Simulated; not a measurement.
## InRh: the effect of functional

Crystal: InRh.

```
CELL_PARAMETERS angstrom
3.15281 0.00000 0.00000
0.00000 3.15281 0.00000
0.00000 0.00000 3.15281
ATOMIC_POSITIONS crystal
In 0.50000 0.50000 0.50000
Rh 0.00000 0.00000 0.00000
```

The cell isn't the ideal one: volume scaled by 0.96.

Alike in all runs:

* Program: an electronic-structure code
* Task: single point
* Potentials or basis: built-in PAW
* k mesh: 8 × 8 × 8
* Occupations: fermi-dirac, width 0.05 eV
* Spin: no spin polarisation

| functional | cutoff | pressure (GPa) |
| --- | --- | --- |
| LDA | 420 eV (not typed: the program's choice for these potentials) | 1.4 |
| PBEsol | 420 eV (not typed: the program's choice for these potentials) | ? |
| r2SCAN | 500 eV (not typed: the program's choice for these potentials) | 9.3 |

Q: What does the run with functional PBEsol give?

A: Pressure 6.5 GPa.

Caveats: the PAW data sets come from PBE, with cores solved anew for the run's functional, which leaves a small shift of forces and pressure.

Runs at the PBE level aren't shown here.

Wall times with 2 atoms in the input: PBEsol single point, 3.9 s; LDA single point, 4 s; r2SCAN single point, 7.4 s. They ran on 2 threads of Intel Xeon at 2.5 GHz (Skylake/Cascade Lake). This isn't a like-for-like benchmark. The hosts were shared, and the program was a development build.
